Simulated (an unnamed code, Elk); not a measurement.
**Na$_{2}$S: levels with and without spin–orbit coupling**

```xyz
3
Lattice="0.0000 3.2630 3.2630 3.2630 0.0000 3.2630 3.2630 3.2630 0.0000" Properties=species:S:1:pos:R:3 pbc="T T T"
Na    1.6315    1.6315    1.6315
Na    4.8945    4.8945    4.8945
S     0.0000    0.0000    0.0000
```

Atom numbers follow the list: Na1, Na2, S3.

Conventional cell: a = 6.526 Å, b = 6.526 Å, c = 6.526 Å, α = 90.00°, β = 90.00°, γ = 90.00°. Around Na (atom 1) lie 4 S at 2.83 Å. Around S (atom 3) lie 8 Na at 2.83 Å.

The cell is COD entry 1011374, as deposited and not checked against the literature; nothing was relaxed.

All numbers are computed: DFT, PBE, all-electron APW+lo, Dirac cores, scalar-relativistic bands (Elk 11.2.3 with local patches); DFT, PBE, all-electron APW+lo, Dirac cores, scalar-relativistic bands with second-variational spin-orbit coupling (Elk 11.2.3 with local patches).

The runs use a Γ-centred 7×7×7 k mesh, Fermi–Dirac smearing of 0.0272 eV, R·Kmax = 8 on the mean sphere radius, lmax = 10, no spin polarisation; Elk's stock basis has no local orbital for empty d or f shells, so empty levels can lie too high; the unnamed code's LAPW agrees with Elk's plain run of this crystal within 0.15 eV in the gap (where the two part, Elk's levels and gaps are left out).

Levels between -4 and 3 eV, each run counted from its own valence-band top. Scalar levels are listed once for both spins; with the coupling every spinor state is counted. Levels near the edges of the range can cross them.

Question: At Γ (0.000, 0.000, 0.000) the scalar-relativistic levels are 0.00 (×3), 2.52. What are they with spin–orbit coupling?

Answer: -0.07 (×2), 0.00 (×4), 2.49 (×2).

Question: At X (0.500, 0.000, 0.500) the scalar-relativistic levels are -1.48, -0.46 (×2). What are they with spin–orbit coupling?

Answer: -1.50 (×2), -0.51 (×2), -0.47 (×2).

Question: Without the coupling the gap is 2.52 eV, direct at Γ. And with it?

Answer: 2.49 eV, direct at Γ.

Wall-clock times with 3 atoms in the input: unnamed code, 4.5 s on one thread (processor not recorded). The unnamed code was a development build.
